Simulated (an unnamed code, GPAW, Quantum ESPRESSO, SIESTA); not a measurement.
## TiPd: programs and potentials compared

```
CELL_PARAMETERS angstrom
2.81471 0.00000 0.00000
0.00000 2.81471 0.00000
0.00000 0.00000 3.86576
ATOMIC_POSITIONS crystal
Pd 0.50000 0.50000 0.50000
Ti 0.00000 0.00000 0.00000
```

The cell comes from a database or a generator and needn't be the stable form of this composition.

Alike in all runs: task single point; functional PBEsol; k mesh 9 × 9 × 7; occupations fermi-dirac, width 0.05 eV; no spin polarisation; no spin-orbit coupling. Pressure is positive in compression and, in plane waves, holds the error of the finite cutoff.

```
                                                                                      program and potentials  plane-wave cutoff (eV)                                                  notes  pressure (GPa)
                                                             unnamed, all-electron LAPW, scalar-relativistic                       -                                                      -           -4.00
                                                                           Quantum ESPRESSO, GBRV 1.5 PBEsol                     612                14 valence electrons an atom on average           -4.01
                                                           GPAW, PAW data sets generated for this functional                     600                14 valence electrons an atom on average           -3.93
SIESTA, files PseudoDojo sr-pbesol-0.4.1-standard, DZP (energy shift 0.003 Ry; two zetas on semicore shells)                       -  atomic basis; 15 valence electrons an atom on average           -3.77
```

The pressure spans -4.01 (Quantum ESPRESSO, GBRV 1.5 PBEsol) to -3.77 GPa (SIESTA, files PseudoDojo sr-pbesol-0.4.1-standard, DZP (energy shift 0.003 Ry; two zetas on semicore shells)), with all-electron results at -4.00. Rows in atomic bases carry the error of their basis and grid, which can be large.

The functional is the same throughout but for its coding, so the spread measures potentials, basis and numerics; runs on potential files found faulty are left out.

Wall times with 2 atoms in the input: PBEsol single point in the unnamed code, 19 s on one thread. The hosts were shared with other jobs. The unnamed code was a development build. Quantum ESPRESSO was version 7.5.
